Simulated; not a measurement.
# Y2Ti2O7: a single-point run

Aim: the field gradients at the nuclei of Y2Ti2O7, from a sound single-point run.

Method: DFT, PBE, plane-wave PAW, default files, scalar-relativistic.

## 1. The structure to begin with

It takes space group Fd-3m (No. 227, cubic). The conventional cell has a = 10.102 Å, b = 10.102 Å, c = 10.102 Å, α = 90.00°, β = 90.00°, γ = 90.00°. Y (site symmetry -3m) is surrounded by 8 O at 2.19 to 2.48 Å. Around Ti (site symmetry -3m) lie 6 O at 1.96 Å. O (site symmetry -43m) has 4 Y at 2.19 Å as nearest neighbours. O (site symmetry 2mm) has 2 Ti at 1.96 Å and 2 Y at 2.48 Å as nearest neighbours.

As a file:

```
Y Ti O
1.0
     0.00000    5.05092    5.05092
     5.05092    0.00000    5.05092
     5.05092    5.05092    0.00000
Y Ti O
4 4 14
Direct
  0.12500 0.12500 0.62500
  0.12500 0.62500 0.12500
  0.62500 0.12500 0.12500
  0.12500 0.12500 0.12500
  0.62500 0.62500 0.12500
  0.62500 0.12500 0.62500
  0.12500 0.62500 0.62500
  0.62500 0.62500 0.62500
  0.25000 0.25000 0.25000
  0.00000 0.00000 0.00000
  0.54507 0.95493 0.54507
  0.29507 0.70493 0.29507
  0.54507 0.54507 0.95493
  0.95493 0.54507 0.54507
  0.54507 0.95493 0.95493
  0.95493 0.95493 0.54507
  0.95493 0.54507 0.95493
  0.70493 0.29507 0.29507
  0.29507 0.70493 0.70493
  0.70493 0.29507 0.70493
  0.29507 0.29507 0.70493
  0.70493 0.70493 0.29507
```

## 2. The calculation

Contents of input.yaml:

```yaml
crystal:
  lattice:
    - [0.0, 5.0509196, 5.0509196]
    - [5.0509196, 0.0, 5.0509196]
    - [5.0509196, 5.0509196, 0.0]
  atoms:
    - { symbol: "Y", position: [0.125, 0.125, 0.625] }
    - { symbol: "Y", position: [0.125, 0.625, 0.125] }
    - { symbol: "Y", position: [0.625, 0.125, 0.125] }
    - { symbol: "Y", position: [0.125, 0.125, 0.125] }
    - { symbol: Ti, position: [0.625, 0.625, 0.125] }
    - { symbol: Ti, position: [0.625, 0.125, 0.625] }
    - { symbol: Ti, position: [0.125, 0.625, 0.625] }
    - { symbol: Ti, position: [0.625, 0.625, 0.625] }
    - { symbol: O, position: [0.25, 0.25, 0.25] }
    - { symbol: O, position: [0.0, 0.0, 0.0] }
    - { symbol: O, position: [0.54507462, 0.95492538, 0.54507462] }
    - { symbol: O, position: [0.29507462, 0.70492538, 0.29507462] }
    - { symbol: O, position: [0.54507462, 0.54507462, 0.95492538] }
    - { symbol: O, position: [0.95492538, 0.54507462, 0.54507462] }
    - { symbol: O, position: [0.54507462, 0.95492538, 0.95492538] }
    - { symbol: O, position: [0.95492538, 0.95492538, 0.54507462] }
    - { symbol: O, position: [0.95492538, 0.54507462, 0.95492538] }
    - { symbol: O, position: [0.70492538, 0.29507462, 0.29507462] }
    - { symbol: O, position: [0.29507462, 0.70492538, 0.70492538] }
    - { symbol: O, position: [0.70492538, 0.29507462, 0.70492538] }
    - { symbol: O, position: [0.29507462, 0.29507462, 0.70492538] }
    - { symbol: O, position: [0.70492538, 0.70492538, 0.29507462] }
kpoints:
  mp_grid: { grid: [4, 4, 4] }
scf:
  occupations: { method: gaussian, width: 2.0 }
  max_iter: 50
hamiltonian:
  xc: pbe
  pseudopotentials: { kind: paw }
output:
  forces: true
  stress: true
  populations: true
  efg:
    quadrupole_moments_barn: { Ti: 0.247, O: -0.02558 }
    contact_densities: true
```

Started as:

```console
$ dft run input.yaml --threads 1 --pin off --max-ram 2560MiB --backend cpu --events-out ev --progress --plain --runs-dir out
```

Standard output, cut to the lines that bear on the results:

```text
Warning: RAYON_NUM_THREADS=1 ignored (pool sized by the plan → 1); use --threads N
band count auto-derived: 133 (N_el = 176.0; filled up to band 88; 110 by the electrons, moments and atoms)
Y: output.efg is read without spin–orbit coupling, which moves field gradients at and beside such atoms by some per cent and up to a factor of two; PAW files take it under magnetization.noncollinear and magnetization.spin_orbit
[...]
Pseudopotentials: kind: paw
Pseudopotential: Y, paw, valence charge 11, recommended cutoff 420 eV (normal), Y.paw
Pseudopotential: Ti, paw, valence charge 12, recommended cutoff 420 eV (normal), Ti.paw
Pseudopotential: O, paw, valence charge 6, recommended cutoff 420 eV (normal), O.paw
Functional definition: PBE
[...]
Crystal: 22 atoms, lattice volume = 257.716 Å³
Basis set: ecut = 420 eV, 5029 PW (Γ), exchange–correlation on 96×96×96 points (8 copies of the dense FFT grid, shifted against one another)
Bands: 133, of which v1, the nominal top of the filled ones, is band 88 counted from 1 (87 counted from 0)
Symmetry: 48 space group operations
Space group: Fd-3m (ITA 227), of the structure as read, at distance tolerance 6.4e-5 Å
k-points: 8 of 64
[...]
SCF iter   1: F=—  HF=-33378.385763 eV  |F-HF|=—  |Δ(HF+E_count)|=         —  Δρ=2.84e-2  dr2=2.87e0  ethr=1.77e-3  ⟨swp⟩=4.9  Hψ=3900  notcnv=0
[...]
            electrostatic potential = -626.341122 V   contact ρ = 2157.378758 e/Å³
[...]
            electrostatic potential = -626.341122 V   contact ρ = 2157.378758 e/Å³
[...]
            electrostatic potential = -626.341122 V   contact ρ = 2157.378758 e/Å³
[...]
            electrostatic potential = -626.341122 V   contact ρ = 2157.378758 e/Å³
[...]
            electrostatic potential = -626.341122 V   contact ρ = 2157.378758 e/Å³
[...]
            electrostatic potential = -626.341122 V   contact ρ = 2157.378758 e/Å³
[...]
            electrostatic potential = -626.341122 V   contact ρ = 2157.378758 e/Å³
[...]
            electrostatic potential = -626.341122 V   contact ρ = 2157.378758 e/Å³
[...]
            electrostatic potential = -626.341122 V   contact ρ = 2157.378758 e/Å³
[...]
            electrostatic potential = -626.341122 V   contact ρ = 2157.378758 e/Å³
[...]
            electrostatic potential = -626.341122 V   contact ρ = 2157.378758 e/Å³
--- Band table (eV; the first three rows and the last of 8) ---
[...]
--- Löwdin populations: 22 sites ---
  site symbol       q [e]
     0      Y      9.8509
     1      Y      9.8509
     2      Y      9.8509
     3      Y      9.8509
     4     Ti     10.6882
     5     Ti     10.6882
     6     Ti     10.6882
     7     Ti     10.6882
     8      O      6.6411
     9      O      6.6411
    10      O      6.6660
    11      O      6.6660
    12      O      6.6660
    13      O      6.6660
    14      O      6.6660
    15      O      6.6660
    16      O      6.6660
    17      O      6.6660
    18      O      6.6660
    19      O      6.6660
    20      O      6.6660
    21      O      6.6660
  spilling = 0.003238 (of n_electrons = 176.000000)
```

Run time: 13 s. Hardware: 1 thread of AMD EPYC 9R45 (Zen 5), shared host; peak memory 0.87 GiB.

## 3. Checking the result

The run converged and reported no error, with warnings (gradients without spin orbit). Convergence says nothing about whether the input makes sense.

Look at the input: scf.occupations.method is gaussian; scf.occupations.width is 2.0. The width is far wider than usual, so occupations near the Fermi level are blurred and the entropy term grows.

To check: set scf.occupations.method to fermi_dirac and scf.occupations.width to 0.02.

## 4. A check with that setting changed

Other changes include scf.max_iter.

input.yaml, as its differences from that of step 2:

```diff
@@ -31,4 +31,3 @@
 scf:
-  occupations: { method: gaussian, width: 2.0 }
-  max_iter: 50
+  occupations: { method: fermi_dirac, width: 0.02 }
 hamiltonian:
```

Started as:

```console
$ dft run input.yaml --threads 1 --pin off --max-ram 2560MiB --backend cpu --events-out ev --progress --plain --runs-dir out
```

Excerpt of the output:

```text
[...]
Basis set: ecut = 420 eV, 5029 PW (Γ), exchange–correlation on 96×96×96 points (8 copies of the dense FFT grid, shifted against one another)
[...]
k-points: 8 of 64
[...]
SCF iter   1: F=—  HF=-33376.116285 eV  |F-HF|=—  |Δ(HF+E_count)|=         —  Δρ=2.42e-3  dr2=1.15e-2  ethr=1.77e-3  ⟨swp⟩=5.4  Hψ=3249  notcnv=0  defer=17
preconditioner: auto → Resta (q_TF=auto, 2.560 Å⁻¹)  ε∞=5.4  [insulator: Δε(μ)=2.891 eV  Ē_g=12.910 eV  σ=0.020 eV  W_gap=1.00  n_scr=64 (ndim 8)  ℏωp=27.0 eV  f_vac=0.019  D(μ)=0.00/eV (n_scr^D=0)  ε∞_Penn≈5.4]
SCF iter   2: F=—  HF=-33376.116746 eV  |F-HF|=—  |Δ(HF+E_count)|=   4.61e-4  Δρ=1.42e-3  dr2=2.69e-3  ethr=6.52e-6  ⟨swp⟩=2.2  Hψ=1443  notcnv=0  defer=95
[...]
SCF iter   6: F=—  HF=-33376.117599 eV  |F-HF|=—  |Δ(HF+E_count)|=   3.87e-4  Δρ=1.89e-5  dr2=9.82e-7  ethr=1.10e-8  ⟨swp⟩=2.0  Hψ=1316  notcnv=0  defer=95
SCF iter   7: F=-33376.117600 eV  HF=-33376.117600 eV  |F-HF|=3.99e-8  |Δ(HF+E_count)|=   7.96e-7  Δρ=4.19e-6  dr2=3.55e-8  ethr=5.68e-11  ⟨swp⟩=10.2  Hψ=3756  notcnv=0
[...]
SCF converged after 7 iterations
Free energy (F): -33376.117600 eV
[...]
E sigma→0 (E₀):  -33376.117600 eV
Fermi energy:    11.072560 eV
[...]
  P = ⅓ Tr σ = 3.2274 GPa (32.274 kbar)
[...]
```

It took 11 s on 1 thread of AMD EPYC 9R45 (Zen 5), shared host; peak memory 0.82 GiB.

Like atoms gathered into sites:

```tsv
site	atoms	first shell	V_zz (10²¹ V/m²)	η	C_Q (MHz)
Y	1, 2, 3, 4	8 O at 2.19–2.48 Å	-13.00	0.00	–
Ti	5, 6, 7, 8	6 O at 1.96 Å	4.50	0.00	26.9 (⁴⁹Ti)
O9	9, 10	4 Y at 2.19 Å	0.00	–	0 (¹⁷O)
O11	11, 12, 13, 14, …	2 Ti at 1.96 Å, angle 131°; also 2 Y at 2.48 Å	1.05	0.75	-0.648 (¹⁷O)
```

C_Q = eQV_zz/h, which is 24.18 MHz for Q = 1 b and V_zz = 10²¹ V/m²; η = (V_xx − V_yy)/V_zz. Quadrupole moments are those of Pyykkö's year-2017 table. A dash under C_Q marks elements without a common quadrupolar isotope.

```csv
run,ending,energy change,pressure (GPa),gap (eV),force (eV/Å),cycles,time
first try,converged,+88.9 meV/atom (σ→0),7.1,3.40,0.50,8,13 s
second try,converged,0,3.2,2.86,0.04,7,11 s
```

## 5. Results

```
                           quantity                    value
                          first try  converged, 8 SCF cycles
                 fault in the input    smearing far too wide
                         second try  converged, 7 SCF cycles
energy (zero set by the potentials)           -33376.1176 eV
                           pressure                 3.23 GPa
                    gap on the mesh                  2.86 eV
                      largest force               0.040 eV/Å
               largest V_zz in size   13.00 × 10²¹ V/m² at Y
```

Both runs converge, but the first lies +88.9 meV/atom from the second (σ→0 energies, a poor extrapolation at such a width); on mending, the pressure goes from 7.1 to 3.2 GPa, the gap on the mesh goes from 3.40 to 2.86 eV, the largest force goes from 0.50 to 0.04 eV/Å. The second, on usual settings, is the one to trust of the two, though its own convergence isn't tested here. The largest force in the second run is 0.040 eV/Å, so the atoms are close to their relaxed places.

The gaps are Kohn-Sham values of a semilocal functional, not quasiparticle or optical gaps. Such gaps usually fall short of the measured ones.
